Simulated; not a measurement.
Te2Au:

```
Au Te
1.0
     3.59735   -2.20730    0.00000
     3.59735    2.20730    0.00000
    -0.00336    0.00000    5.07030
Au Te
1 2
Cartesian
  0.0000 0.0000 0.0000
  2.2326 0.0000 3.6084
  4.9587 0.0000 1.4619
```

Base run:

| Item | Value |
| --- | --- |
| Program | unnamed code |
| Functional | PBEsol |
| Potentials or basis | all-electron LAPW, scalar-relativistic |
| Cutoff | 268 eV |
| Density cutoff | 1072 eV |
| Basis error allowed | 0.002 eV/atom |
| k mesh | 7 × 7 × 5 |
| Occupations | fermi-dirac, width 0.05 eV |
| Spin | no spin polarisation |

Its results: pressure -2.4 GPa; largest force 0.128 eV/Å.

Problem. The run is repeated on the same cell with these changes: functional from PBEsol to r2SCAN. What comes out?

Solution. Pressure 0.1 GPa; largest force 0.128 eV/Å.

Not every run made on this cell is shown here.

Wall-clock times with 3 atoms in the input: PBEsol band structure, 41 s; r2SCAN band structure, 48 s. They ran on 2 threads of Arm Neoverse V2. This isn't a like-for-like benchmark. The hosts were shared, so the times are rough. The program was a development build.
